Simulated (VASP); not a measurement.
CaCo2As2:

```
As Co Ca
1.0
    -2.00436    2.00436    5.04701
     2.00436   -2.00436    5.04701
     2.00436    2.00436   -5.04701
As Co Ca
2 2 1
Cartesian
  0.0000 0.0000 6.4250
  0.0000 0.0000 3.6690
  2.0044 0.0000 2.5235
  0.0000 2.0044 2.5235
  0.0000 0.0000 0.0000
```

The cell is a database's computed one.

Base run:

| Item | Value |
| --- | --- |
| Program | VASP 6.6.1 |
| Functional | r2SCAN |
| Potentials or basis | VASP PAW PBE potentials, release 64 (As, Co, Ca_sv) |
| Cutoff | 520 eV |
| k mesh | 7 × 7 × 7 |
| Occupations | tetrahedron |
| Spin | collinear spin, antiferromagnetic start |
| Starting moments | [0.0, 0.0, 2.0, -2.0, 0.0] μB |

Its results: band gap on the k mesh none (metal or under the smearing width); pressure -0.2 GPa; net moment 0.00 μB per cell; site moments As +0.00; Co +0.59, -0.59; Ca +0.00 μB; largest force 0.118 eV/Å.

Task: The run is repeated on the same cell with these changes: hubbard terms from none to Co d U = 2 eV. What comes out?

Result: Band gap on the k mesh none (metal or under the smearing width); pressure 3.8 GPa; net moment 0.00 μB per cell; site moments As +0.00; Co +1.35, -1.35; Ca +0.00 μB; largest force 0.996 eV/Å.

Caveats: the PAW data sets were made with another functional, which shifts forces and pressure a little; tetrahedron occupations give inexact forces and stress in metals; the U is typed as a test and isn't derived for this compound (some runs).

Cost: of two timed runs behind this (inputs of 5 atoms), the shorter needed 50 min of wall time and the longer 57 min, on one MPI rank of AMD EPYC 7R43 (Zen 3). Launch command: `mpirun -np 1 vasp_std > vasp.out`. The hosts were shared with other jobs, which can slow a run.
